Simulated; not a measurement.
Crystal: EuMn2P2.

```
Eu Mn P
1.0
     4.14300    0.00000    0.00000
    -2.07150    3.58794    0.00000
     0.00000    0.00000    7.03400
Eu Mn P
1 2 2
Direct
  0.00000 0.00000 0.00000
  0.66667 0.33333 0.38000
  0.33333 0.66667 0.62000
  0.66667 0.33333 0.74000
  0.33333 0.66667 0.26000
```

- Program: an electronic-structure code
- Task: relaxation of cell and atoms
- Functional: RPBE
- Potentials or basis: built-in PAW
- Cutoff: 420 eV (not typed: the program's choice for these potentials)
- k mesh: 8 × 8 × 4
- Occupations: fermi-dirac, width 0.05 eV
- Spin: collinear spin, ferromagnetic start
- Starting moments: [7.0, 4.0, 4.0, 0.0, 0.0] μB

At the start: volume 20.91 Å³/atom.

Q: How do energy, volume and symmetry change on relaxing?

A: It ends after 8 steps and the volume is 17.80 Å³/atom (-14.9 %); space group P-3m1 (No. 164, to 0.05 Å); moment 11.20 μB per cell.

Step by step:
| step | energy change (eV) | largest force (eV/Å) | volume (Å³) |
| --- | --- | --- | --- |
| 1 | 0.0000 | 0.6117 | 104.56 |
| 2 | -0.2197 | 0.8692 | 99.90 |
| 3 | -0.4700 | 0.7372 | 94.77 |
| 4 | -0.6129 | 0.1754 | 89.45 |
| 5 | -0.6177 | 0.0379 | 89.08 |
| 6 | -0.6179 | 0.0182 | 89.07 |
| 7 | -0.6179 | 0.0016 | 89.02 |
| 8 | -0.6130 | 0.0018 | 89.02 |

Final structure:
```
CELL_PARAMETERS angstrom
3.85743 0.00000 0.00000
-1.92872 3.34063 0.00000
0.00000 0.00000 6.90817
ATOMIC_POSITIONS crystal
Eu 0.00000 0.00000 0.00000
Mn 0.66667 0.33333 0.38505
Mn 0.33333 0.66667 0.61495
P 0.66667 0.33333 0.71765
P 0.33333 0.66667 0.28235
```

Caveat: the plane-wave basis is chosen anew once the cell has moved, so the energies of steps on either side of that aren't comparable; without U or exact exchange the f levels are misplaced, which can close gaps and shift moments and volumes; only a ferromagnetic start was run, and an antiferromagnetic order may lie lower in energy; the PAW data sets come from PBE, with cores solved anew for the run's functional, which leaves a small shift of forces and pressure.

Run time: the RPBE cell relaxation behind this (5 atoms in its input) took 79 s of wall time on 2 threads of Intel Xeon 6975P-C (Granite Rapids), with a peak memory of 0.72 GiB. Command: `dft run input.yaml --threads 2 --pin off --max-ram 5632MiB --backend cpu --events-out ev --progress --plain --runs-dir out`. The host was shared, so the time is rough. The program was a development build.
